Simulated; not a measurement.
# RuS2: a Ru atom hops into a vacancy

One Ru atom is taken out of one cell of RuS2. How high is the barrier for its neighbour Ru2, 3.89 Å away, to move into the hole? The program relaxes both ends, then the band.

Program: an electronic-structure code. Level of theory: DFT PBE, plane waves, PAW, scalar-relativistic, no spin polarisation. These are calculated values, not measurements.

**1. The system as given**

The cell holds 11 atoms (Ru3S8): a = 5.535 Å, b = 5.535 Å, c = 5.535 Å, α = 90.00°, β = 90.00°, γ = 90.00°.

The empty site lies at (2.81, 0.02, -2.77) Å, and Ru2 starts at (2.75, 2.76, -0.01) Å. All atoms were shaken by about 0.02 Å to break the symmetry.

Structure file:

```
CELL_PARAMETERS angstrom
5.53518 0.00000 0.00000
0.00000 5.53518 0.00000
0.00000 0.00000 5.53518
ATOMIC_POSITIONS crystal
Ru 0.99902 0.99864 0.00016
Ru 0.49706 0.49916 0.99848
Ru 0.00103 0.50007 0.49884
S 0.38597 0.38516 0.38909
S 0.10946 0.61195 0.89065
S 0.88860 0.10825 0.61107
S 0.60999 0.89405 0.10850
S 0.61114 0.61858 0.61572
S 0.89171 0.39461 0.11597
S 0.11341 0.89472 0.38589
S 0.38338 0.11227 0.88500
```

**2. Relaxing the ends and the band**

crystal.atoms is the first end and neb.final_atoms the second, which differs in Ru2 alone.

Input file input.yaml:

```yaml
crystal:
  lattice:
    - [5.535181, 0.0, 0.0]
    - [0.0, 5.535181, 0.0]
    - [0.0, 0.0, 5.535181]
  atoms:
    - { symbol: Ru, position: [-0.00098031, -0.00136301, 0.00015731] }
    - { symbol: Ru, position: [0.49706163, 0.49916266, -0.00152334] }
    - { symbol: Ru, position: [0.00103018, 0.50007395, 0.4988399] }
    - { symbol: S, position: [0.38596594, 0.38515913, 0.38909138] }
    - { symbol: S, position: [0.10946096, 0.61195038, 0.89065015] }
    - { symbol: S, position: [0.88859689, 0.10825096, 0.61107167] }
    - { symbol: S, position: [0.60998505, 0.89404791, 0.10850292] }
    - { symbol: S, position: [0.61113877, 0.61858498, 0.61571697] }
    - { symbol: S, position: [0.8917063, 0.39460778, 0.11596941] }
    - { symbol: S, position: [0.11341014, 0.89471876, 0.38589227] }
    - { symbol: S, position: [0.38337607, 0.11226756, 0.88499908] }
kpoints:
  mp_grid: { grid: [3, 3, 3] }
magnetization:
  spin_polarized: false
scf:
  occupations: { method: gaussian, width: 0.1 }
hamiltonian:
  pseudopotentials: { kind: paw }
  xc: pbe
basis:
  ecutwfc: 420
neb:
  images: 3
  relax_end_points: true
  climbing: true
  f_tol: 0.05
  max_iterations: 40
  order_check: false
  final_atoms:
    - { symbol: Ru, position: [-0.00098031, -0.00136301, 0.00015731] }
    - { symbol: Ru, position: [0.50691298, 0.00274413, -0.49963159] }
    - { symbol: Ru, position: [0.00103018, 0.50007395, 0.4988399] }
    - { symbol: S, position: [0.38596594, 0.38515913, 0.38909138] }
    - { symbol: S, position: [0.10946096, 0.61195038, 0.89065015] }
    - { symbol: S, position: [0.88859689, 0.10825096, 0.61107167] }
    - { symbol: S, position: [0.60998505, 0.89404791, 0.10850292] }
    - { symbol: S, position: [0.61113877, 0.61858498, 0.61571697] }
    - { symbol: S, position: [0.8917063, 0.39460778, 0.11596941] }
    - { symbol: S, position: [0.11341014, 0.89471876, 0.38589227] }
    - { symbol: S, position: [0.38337607, 0.11226756, 0.88499908] }
```

Command:

```sh
$ dft run input.yaml --threads 4 --pin off --max-ram 8192MiB --backend cpu --events-out ev --progress --plain --runs-dir out
```

The program printed, shortened:

```text
Warning: neb: disabling space-group detection — the band's intermediate images generally break the endpoint symmetry, so no spatial operation reduces the k-mesh or symmetrises the density, except that a semilocal band can use its path's symmetry ahead of convergence; time reversal is [...]
Warning: RAYON_NUM_THREADS=4 ignored (pool sized by the plan → 4); use --threads N
[...]
Pseudopotentials: kind: paw
Pseudopotential: Ru, paw, valence charge 16, recommended cutoff 420 eV (normal), Ru.paw
Pseudopotential: S, paw, valence charge 6, recommended cutoff 420 eV (normal), S.paw
Functional definition: PBE
[...]
parallel-image band execution: 2 concurrent image workers
NEB image 0
Crystal: 11 atoms, lattice volume = 169.588 Å³
Basis set: ecut = 420 eV, 3287 PW (Γ), exchange–correlation on 80×80×80 points (8 copies of the dense FFT grid, shifted against one another)
Bands: 59, of which v1, the nominal top of the filled ones, is band 48 counted from 1 (47 counted from 0)
Symmetry: 1 space group operations
k-points: 14 of 27 (time reversal used)
[...]
SCF iter   1: F=—  HF=-24855.990648 eV  |F-HF|=—  |Δ(HF+E_count)|=         —  Δρ=6.84e-3  dr2=8.04e-2  ethr=1.77e-3  ⟨swp⟩=7.4  Hψ=3292  notcnv=0
[...]
NSCF: frozen V_eff on 14 k-points
NEB image 4
[...]
NSCF: frozen V_eff on 14 k-points
NEB end point (image 0): max|allowed force component| = 9.092e-1 eV/Å (the criterion of neb.relax_end_points is 1.000e-2)
NEB end point (image 4): max|allowed force component| = 8.630e-1 eV/Å (the criterion of neb.relax_end_points is 1.000e-2)
NEB image 0, for its relaxation
[...]
NEB image 0, for its relaxation
[...]
NEB image 0, for its relaxation
[...]
NEB image 0, for its relaxation
[...]
NEB image 0
[...]
NSCF: frozen V_eff on 14 k-points
NEB end point (image 0): relaxed in 25 SCF iterations, 0.196521 eV lower, largest move of an atom 0.083 Å; not tested for a saddle point
NEB image 4, for its relaxation
[...]
SCF iter   1: F=—  HF=-24856.002121 eV  |F-HF|=—  |Δ(HF+E_count)|=         —  Δρ=4.56e-6  dr2=4.57e-8  ethr=4.78e-11  ⟨swp⟩=1.0  Hψ=2310  notcnv=0
[...]
```

**3. The log goes on**

The log, continued, shortened:

```text
SCF iter   2: F=—  HF=-24856.001604 eV  |F-HF|=—  |Δ(HF+E_count)|=   5.17e-4  Δρ=2.59e-6  dr2=1.87e-8  ethr=4.76e-11  ⟨swp⟩=2.0  Hψ=2982  notcnv=0
[...]
NEB image 4, for its relaxation
[...]
NEB image 4, for its relaxation
[...]
NEB image 4, for its relaxation
[...]
NEB image 4
[...]
NSCF: frozen V_eff on 14 k-points
NEB end point (image 4): relaxed in 25 SCF iterations, 0.162077 eV lower, largest move of an atom 0.071 Å; not tested for a saddle point
NEB image 1
[...]
NEB image 2
[...]
NEB image 3
[...]
NEB iter   1: max|band force component| = 8.916e1 eV/Å  barrier→ = 35.3185 eV  barrier← = 35.3185 eV  Δτ_max = 0.2000 Å  (51 SCF iters)
NEB image 1
[...]
NEB image 2
[...]
NEB image 3
[...]
SCF iter   8: F=—  HF=-24852.341491 eV  |F-HF|=—  |Δ(HF+E_count)|=   1.70e-7  Δρ=7.27e-6  dr2=2.23e-7  ethr=1.29e-9  ⟨swp⟩=2.0  Hψ=1203  notcnv=0
```

**4. The log goes on**

Output, continued, shortened:

```text
SCF iter   9: F=-24852.341491 eV  HF=-24852.341491 eV  |F-HF|=6.36e-9  |Δ(HF+E_count)|=   2.54e-8  Δρ=3.37e-6  dr2=2.41e-8  ethr=1.04e-10  ⟨swp⟩=4.0  Hψ=2907  notcnv=0
[...]
NEB iter   2: max|band force component| = 1.938e1 eV/Å  barrier→ = 9.6928 eV  barrier← = 9.6928 eV  Δτ_max = 0.1938 Å  (26 SCF iters)
[...]
NEB iter   6: max|band force component| = 2.290e0 eV/Å  barrier→ = 3.8533 eV  barrier← = 3.8533 eV  Δτ_max = 0.0629 Å  (22 SCF iters)
[...]
NEB iter  10: max|band force component| = 1.530e0 eV/Å  barrier→ = 3.6311 eV  barrier← = 3.6311 eV  CI = image 3  Δτ_max = 0.1973 Å  (23 SCF iters)
[...]
NEB iter  14: max|band force component| = 5.644e-1 eV/Å  barrier→ = 3.5846 eV  barrier← = 3.5846 eV  CI = image 3  Δτ_max = 0.1024 Å  (23 SCF iters)
[...]
NEB iter  20: max|band force component| = 4.050e-2 eV/Å  barrier→ = 3.5836 eV  barrier← = 3.5836 eV  CI = image 3  Δτ_max = 0.0000 Å  (18 SCF iters)
SCF converged after 6 iterations
Free energy (F): -24852.580097 eV
[...]
E sigma→0 (E₀):  -24852.571355 eV
Entropy (-TS):   -0.017485 eV (-1.590 meV/atom)
Fermi energy:    12.808190 eV
[...]
--- Forces (eV/Å), atoms counted from 1 ---
  atom   1  Ru     0.02929364     0.00044512     0.00710572
  atom   2  Ru    -0.02159843     0.00420464     0.00269835
  atom   3  Ru     0.02892278     0.01309525    -0.00151012
  atom   4  S      0.02957601     0.01269072     0.04251392
  atom   5  S     -0.00481538    -0.00694795     0.00211171
  atom   6  S      0.01288310     0.00268988    -0.00949265
  atom   7  S     -0.03039592     0.01680743    -0.01707567
  atom   8  S     -0.03474376    -0.02016375    -0.03645063
[...]
--- Band table (eV; the first three rows and the last of 14) ---
[...]
this run last wrote the band of iteration 20 to <dir>
```

**5. More of the same log**

The log, continued:

```text
--- NEB band (5 images, 20 band iterations, 456 SCF iterations, 50 more in tests of the images' electronic states and relaxations of end points) ---
  forward barrier  = 3.583589 eV
  backward barrier = 3.583584 eV
  lagrangian_above_aufbau_ev (what the smearing adds, to first order; not taken off the barriers): saddle image -0.010273 eV, end points -0.020943 and -0.020953 eV
  climbing image's point = of an order that was not read
  energies are F+E_penalty+E_count in eV, relative to image 0
  image     s (Å)  Δ vs image 0  max|band force component| (eV/Å)
      0    0.0000      0.000000                                 —
      1    1.2605      1.997350                          1.611e-2
      2    2.5213      3.087235                          1.506e-2
  *   3    3.7824      3.583589                          4.050e-2
      4    5.3151      0.000005                                 —
[...]
    - [0.0, 5.535181, 0.0]
    - [0.0, 0.0, 5.535181]
  atoms:
    - { symbol: Ru, position: [-0.03372454770171354, -0.006692807148109765, -0.013778101503323072] }
    - { symbol: Ru, position: [0.596675044008264, 0.1762099124601117, -0.3736887520412482] }
    - { symbol: Ru, position: [-0.017885459186450833, 0.49059360905432997, 0.48302822889187275] }
    - { symbol: S, position: [0.3774295089679547, 0.4177172363345143, 0.36947910139563356] }
    - { symbol: S, position: [0.08934756741187157, 0.5989015766989352, 0.8795484412340292] }
    - { symbol: S, position: [0.9743133221128252, 0.10324656493016049, 0.6002047984178205] }
    - { symbol: S, position: [0.5876176559714699, 0.8982606439689969, 0.1557744554607332] }
    - { symbol: S, position: [0.5952521271682744, 0.6037918131912783, 0.6241669557332334] }
    - { symbol: S, position: [0.8593952323486209, 0.3883193431264281, 0.09542621307260524] }
    - { symbol: S, position: [0.1022905653448785, 0.8590694769566313, 0.35264619965283683] }
    - { symbol: S, position: [0.3674291160540049, 0.1157297929267228, 0.9529789921858063] }
```

It took 4.3 min on 4 threads of Arm Neoverse V2, shared host; peak memory 0.89 GiB.

**6. Images and barrier**

The 3 inner images lie between the fixed ends 0 and 4. Energy is taken from image 0, and the path length is the program's own coordinate along the band.

| image | path (Å) | energy (eV) | Ru2 x y z (Å) | band force (eV/Å) |
| --- | --- | --- | --- | --- |
| 0 | 0.000 | 0.0000 | 2.76 2.78 0.00 | - |
| 1 | 1.260 | 1.9974 | 2.98 2.55 -0.81 | 0.016 |
| 2 | 2.521 | 3.0872 | 3.37 1.67 -1.41 | 0.015 |
| 3* | 3.782 | 3.5836 | 3.30 0.98 -2.07 | 0.040 |
| 4 | 5.315 | 0.0000 | 2.77 0.01 -2.77 | - |

The star marks the climbing image.

image, energy (eV) and a bar:
```
        0      0.000 
        1      1.997 #################
        2      3.087 ##########################
        3      3.584 ##############################
        4      0.000
```

The top of the band by iteration:

| iteration | highest image above image 0 (eV) | largest band force (eV/Å) |
| --- | --- | --- |
| 1 | 35.3185 | 89.155 |
| 3 | 6.7837 | 12.568 |
| 5 | 3.7146 | 1.962 |
| 7 | 3.8224 | 1.763 |
| 9 | 3.7204 | 0.674 |
| 11 | 3.8589 | 0.908 |
| 13 | 3.6294 | 0.349 |
| 15 | 3.5962 | 0.261 |
| 17 | 3.5881 | 0.129 |
| 19 | 3.5839 | 0.064 |
| 20 | 3.5836 | 0.040 |

The band as a trajectory file:

```xyz
11
Lattice="5.535 0.000 0.000 0.000 5.535 0.000 0.000 0.000 5.535" Properties=species:S:1:pos:R:3 pbc="T T T" image=0 dE=0.0000
Ru   -0.005    0.009    0.000
Ru    2.763    2.776    0.000
Ru   -0.005    2.776    2.767
S     2.142    2.203    2.165
S     0.619    3.401    4.911
S     4.956    0.611    3.388
S     3.365    4.923    0.573
S     3.384    3.350    3.369
S     4.906    2.152    0.624
S     0.570    4.942    2.147
S     2.161    0.629    4.961
11
Lattice="5.535 0.000 0.000 0.000 5.535 0.000 0.000 0.000 5.535" Properties=species:S:1:pos:R:3 pbc="T T T" image=1 dE=1.9974
Ru   -0.008   -0.095    0.050
Ru    2.979    2.554   -0.812
Ru   -0.154    2.761    2.795
S     2.096    2.124    2.499
S     0.654    3.303    4.909
S     4.915    0.554    3.425
S     3.424    4.587    0.331
S     3.313    3.814    2.900
S     4.896    2.046    0.636
S     0.608    4.892    2.196
S     2.147    0.545    5.287
11
Lattice="5.535 0.000 0.000 0.000 5.535 0.000 0.000 0.000 5.535" Properties=species:S:1:pos:R:3 pbc="T T T" image=2 dE=3.0872
Ru   -0.132   -0.073   -0.030
Ru    3.374    1.668   -1.406
Ru   -0.106    2.766    2.754
S     2.115    2.166    2.257
S     0.567    3.333    4.886
S     5.107    0.593    3.377
S     3.269    4.640    0.433
S     3.320    3.701    3.163
S     4.796    2.142    0.541
S     0.559    4.831    2.050
S     2.014    0.632    5.501
11
Lattice="5.535 0.000 0.000 0.000 5.535 0.000 0.000 0.000 5.535" Properties=species:S:1:pos:R:3 pbc="T T T" image=3 dE=3.5836
Ru   -0.187   -0.037   -0.076
Ru    3.303    0.975   -2.068
Ru   -0.099    2.716    2.674
S     2.089    2.312    2.045
S     0.495    3.315    4.868
S     5.393    0.571    3.322
S     3.253    4.972    0.862
S     3.295    3.342    3.455
S     4.757    2.149    0.528
S     0.566    4.755    1.952
S     2.034    0.641    5.275
11
Lattice="5.535 0.000 0.000 0.000 5.535 0.000 0.000 0.000 5.535" Properties=species:S:1:pos:R:3 pbc="T T T" image=4 dE=0.0000
Ru    0.000    0.011    0.000
Ru    2.768    0.010   -2.767
Ru    0.000    2.778    2.768
S     2.166    2.157    2.194
S     0.574    3.381    4.915
S     4.911    0.635    3.392
S     3.389    4.972    0.603
S     3.370    3.399    3.343
S     4.961    2.176    0.621
S     0.625    4.921    2.144
S     2.147    0.585    4.934
```

**7. Results**

```
                    quantity                                                                   value
      relaxation of the ends  0.197 eV lower, moves up to 0.08 Å; 0.162 eV lower, moves up to 0.07 Å
            barrier forwards                                                                 3.58 eV
           barrier backwards                                                                 3.58 eV
second end relative to first                                                                0.000 eV
               highest image                                                   3 of 0 to 4, climbing
             band iterations                                                                      20
```

**Reading.** The barrier from the first end is 3.58 eV, 139 times kT at 300 K; with a typical attempt rate of 10^13 per second that is roughly 10^-47 events a second. Both ends agree in energy to 1 meV. The input switches the test of curvatures off, so the top was not shown to be a first-order saddle. In 11 atoms the vacancy feels its images, and neither cell size nor mesh was tested.
